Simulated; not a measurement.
Here is a calculation.

The input input.yaml:

```yaml
crystal:
  lattice:
    - [5.26, 0.0, 0.0]
    - [0.0, 5.068, 0.0]
    - [0.0, 0.0, 5.077]
  atoms:
    - { symbol: Zr, position: [0.53, 0.733, 0.25] }
    - { symbol: Zr, position: [0.47, 0.267, 0.75] }
    - { symbol: Zr, position: [0.03, 0.267, 0.25] }
    - { symbol: Zr, position: [0.97, 0.733, 0.75] }
    - { symbol: O, position: [0.729, 0.463, 0.5] }
    - { symbol: O, position: [0.271, 0.537, 0.0] }
    - { symbol: O, position: [0.229, 0.537, 0.5] }
    - { symbol: O, position: [0.771, 0.463, 0.0] }
    - { symbol: O, position: [0.861, 0.932, 0.394] }
    - { symbol: O, position: [0.139, 0.068, 0.894] }
    - { symbol: O, position: [0.361, 0.068, 0.394] }
    - { symbol: O, position: [0.639, 0.932, 0.894] }
hamiltonian:
  xc: blyp
  pseudopotentials: { kind: paw }
kpoints:
  mp_grid: { grid: [5, 5, 5] }
scf:
  occupations: { method: fermi_dirac, width: 0.05 }
output:
  forces: true
  stress: true
  eigenvalues: true
relax:
  f_tol: 0.01
  max_steps: 40
  cell: { stress_tol: 0.05 }
```

Potentials or basis: built-in PAW.

Launch:

```console
$ dft run input.yaml --threads 4 --pin off --max-ram 11264MiB --backend cpu --events-out ev --progress --plain --runs-dir out
```

(1) What does it give for the band gap on the k mesh?

(2) What does it give for the space group after relaxing (to 0.05 Å)?

## Answers

(1) 3.88 eV, indirect (least direct gap 4.05 eV).

(2) Pca2_1 (No. 29).

Caveat: odd divisions of the mesh miss points on the zone boundary, where band edges often lie, so the gap on the mesh can be too wide; the plane-wave basis is chosen anew once the cell has moved, so the energies of steps on either side of that aren't comparable.

The BLYP cell relaxation behind this (12 atoms in its input) took 64 s on 4 threads of Arm Neoverse V2, with a peak memory of 0.57 GiB. The host was shared with other jobs. The program was a development build.
